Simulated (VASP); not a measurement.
Set up this calculation in VASP 6.6.1, as the native input.

- Task: single point
- Functional: PBEsol
- Potentials or basis: VASP PAW PBE potentials, release 64 (Eu, O)
- Cutoff: 520 eV
- k mesh: 9 × 9 × 9
- Occupations: methfessel-paxton, width 0.1 eV
- Spin: collinear spin, typed start
- Starting moments: [4.9, 0.0] μB
- Dipole correction: no
- Further INCAR settings: ALGO = Normal; EDIFF = 1e-06; NBANDS = 22

The structure of EuO lies in POSCAR:

```
EuO
1.0
    0.0000000000      2.5889832779      2.5889832779
    2.5889832779      0.0000000000      2.5889832779
    2.5889832779      2.5889832779      0.0000000000
Eu O
1 1
Direct
    0.0000000000      0.0000000000      0.0000000000
    0.5000000000      0.5000000000      0.5000000000
```

One way to write it, as run:

INCAR

```
PREC = Accurate ; ENCUT = 520
EDIFF = 1E-6 ; ISMEAR = 1
SIGMA = 0.1 ; LREAL = F
LASPH = T ; NELM = 150
ALGO = Normal ; ISIF = 2
LWAVE = F ; LCHARG = F
ISPIN = 2 ; MAGMOM = 4.9 0
LORBIT = 11 ; LMAXMIX = 6
GGA = PS ; NBANDS = 22
```

KPOINTS

```
Automatic mesh
0
Gamma
  9 9 9
```

Potentials or basis: VASP PAW PBE potentials, release 64 (Eu, O).

The run is started by

```console
$ cat potpaw_PBE.64/Eu/POTCAR potpaw_PBE.64/O/POTCAR > POTCAR
$ mpirun -np 1 vasp_std > vasp.out
```

Results of the run:

```yaml
Pressure: -10.8 GPa
Band_gap_on_the_k_mesh: none (metal or under the smearing width)
Net_moment: 6.98 μB per cell
Site_moments: Eu +6.60; O -0.10 μB
Valence_electrons_inside_the_program's_atomic_spheres: Eu 14.75; O 4.91
```

Caveat: the PAW data sets were made with another functional, which shifts forces and pressure a little; spin-orbit coupling is left out, which moves the levels of the heavy elements; a cell with one magnetic atom can't hold antiferromagnetic order, which such compounds often take; without U or exact exchange the f levels are misplaced, which can close gaps and shift moments and volumes.

Wall time 44 s on 1 thread of AMD EPYC 9R45 (Zen 5), on a shared host, peak memory 0.17 GiB.
